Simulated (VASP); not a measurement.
Crystal: HgO.

```xyz
6
Lattice="3.6150 0.0000 0.0000 -1.8075 3.1307 0.0000 0.0000 0.0000 8.8354" Properties=species:S:1:pos:R:3 pbc="T T T"
Hg    2.7464    0.0000    7.3628
Hg   -1.3732    2.3785    1.4726
Hg    0.4343    0.7522    4.4177
O     1.6607    0.0000    2.9451
O    -0.8304    1.4382    5.8902
O     0.9771    1.6925    0.0000
```

The cell comes from a database or a generator and needn't be the stable form of this composition.

```yaml
Program: VASP 6.6.1
Task: single point
Functional: PBE
Potentials_or_basis: VASP PAW PBE potentials, release 64 (Hg, O)
Cutoff: 520 eV
k_mesh: 9 × 9 × 3
Occupations: fermi-dirac, width 0.05 eV
Spin: no spin polarisation
```

On this cell: pressure 4.0 GPa; largest force 0.157 eV/Å; band gap on the k mesh 1.26 eV, indirect (least direct gap 1.40 eV).

The same run follows on a disturbed copy (atoms moved at random, drawn with an rms of 0.05 Å):

```
Hg O
1.0
     3.61499    0.00000    0.00000
    -1.80749    3.13067    0.00000
     0.00000    0.00000    8.83537
Hg O
3 3
Direct
  0.74511 0.99278 0.83965
  0.00920 0.77813 0.16132
  0.24391 0.24517 0.48990
  0.45882 0.00297 0.33057
  0.00363 0.45764 0.66275
  0.54583 0.53970 0.99865
```

Question: What changes?

Answer: The energy moves by +24.9 meV/atom; pressure 5.0 GPa; largest force 2.367 eV/Å; band gap on the k mesh 1.22 eV, indirect (least direct gap 1.28 eV).

Forces on the atoms (eV/Å):
```
Hg   0.068  1.236 -2.017
Hg   0.175 -0.092  0.341
Hg  -0.673  0.334  1.356
O    0.597 -0.215 -0.722
O    0.023 -0.422  0.404
O   -0.190 -0.841  0.639
```

Stress tensor (GPa, compression positive):
```
 4.74 -0.54  0.40
-0.54  4.74  0.44
 0.40  0.44  5.45
```

Caveats: spin-orbit coupling is left out, which moves the levels of the heavy elements; an odd mesh through Γ misses points on the zone boundary, where band edges often lie.

Of two timed runs behind this (PBE single point; inputs of 6 atoms), the shorter took 72 s of wall time and the longer 4.7 min, on one MPI rank of Intel Xeon Platinum 8559C (Emerald Rapids). Launch command: `mpirun -np 1 vasp_std > vasp.out`. The hosts were shared, so the times are rough.
